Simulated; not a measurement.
**LuP: further runs on the relaxed cell**

An exercise on one series of results from a longer session: the logs are not shown, and one member is left open.

Method: DFT PBE, scalar-relativistic, plane waves, PAW.

1 further run of the same task is left out (set aside as unsound or not needed).

## Starting point

Symmetry: Fm-3m, No. 225, cubic system. The conventional cell has a = 5.526 Å, b = 5.526 Å, c = 5.526 Å, α = 90.00°, β = 90.00°, γ = 90.00°. Lu (site symmetry m-3m) has 6 P at 2.76 Å as nearest neighbours. P (site symmetry m-3m) is surrounded by 6 Lu at 2.76 Å.

Coordinates:

```xyz
2
Lattice="0.0000 2.7629 2.7629 2.7629 0.0000 2.7629 2.7629 2.7629 0.0000" Properties=species:S:1:pos:R:3 pbc="T T T"
Lu    0.0000    0.0000    0.0000
P     2.7629    2.7629    2.7629
```

It goes back to an entry of the Materials Project, which need not be the stable form.

It is the result of an earlier relaxation at this level (volume 21.09 Å³/atom; gap on the mesh: none (metal)).

The first run:

Contents of input.yaml:

```yaml
crystal:
  lattice:
    - [0.0, 2.7628522665, 2.7628522665]
    - [2.7628522665, 0.0, 2.7628522665]
    - [2.7628522665, 2.7628522665, 0.0]
  atoms:
    - { symbol: Lu, position: [0.0, 0.0, 0.0] }
    - { symbol: P, position: [0.5, 0.5, 0.5] }
basis:
  ecutwfc: 420
kpoints:
  mp_grid: { grid: [14, 14, 14] }
  band_path:
    path:
      - [[0.0, 0.0, 0.0], [0.5, 0.0, 0.5], [0.625, 0.25, 0.625]]
      - [[0.375, 0.375, 0.75], [0.0, 0.0, 0.0], [0.5, 0.5, 0.5], [0.5, 0.25, 0.75], [0.5, 0.0, 0.5]]
    npoints: 14
hamiltonian:
  xc: pbe
scf:
  occupations: { method: gaussian, width: 0.1 }
  n_extra_bands: 6
output:
  forces: true
  stress: true
  eigenvalues: true
  populations: true
  dos: { projected: true, de: 0.02, nscf_kmesh: { grid: [21, 21, 21] } }
  bader: true
  write_density: true
  write_potential: true
  elf: true
  volumetric_format: npy
```

The run is started by

```sh
dft run input.yaml --threads 1 --pin off --max-ram 2560MiB --backend cpu --events-out ev --progress --plain --runs-dir out
```

Steps of the session up to this table: Bands, states and charges; The cell as listed, for comparison; The cell scaled to 0.97 of its volume; Point at V/V0 = 1.03; Volume × 0.94; The cell scaled to 1.06 of its volume; Point at V/V0 = 0.91; The cell scaled to 1.10 of its volume; The cell scaled to 0.88 of its volume.

One of the session's tables, all rows but one given; the rest of the session is left out.

It belongs to the step «Equation of state». 

| volume (Å³/atom) | energy above the lowest point (meV/atom) | pressure (GPa) |
| --- | --- | --- |
| 18.559 | 101.5 | 14.18 |
| 19.192 | 54.3 | 9.84 |
| 19.824 | 23.0 | 6.09 |
| 20.457 | 5.5 | 2.83 |
| 21.090 | 0.0 | 0.00 |
| 21.723 | 4.9 | -2.47 |
| 22.355 | ? | ? |
| 23.199 | 49.9 | -7.03 |

**Question.** Estimate the row for volume (Å³/atom) = 22.355.

Worked estimate for «energy above the lowest point (meV/atom)». A straight line through the neighbours (21.723, 4.9) and (23.199, 49.9) gives 4.9 + (49.9 − 4.9) × (22.355 − 21.723) / (23.199 − 21.723) = 24.2; a parabola fitted to 3 rows on both sides gives 18.4.

As computed: energy above the lowest point (meV/atom): 19.0; pressure (GPa): -4.61. In «energy above the lowest point (meV/atom)» the line misses by +5.2 and the parabola by -0.6.

Wall-clock times with 2 atoms in the input, where recorded: PBE single point (9 runs), 4.2 to 23 s each; PBE cell relaxation, 22 s. They ran on one thread of Arm Neoverse V2. The times give a sense of scale, and aren't a controlled comparison. The hosts were shared, and the program was a development build.
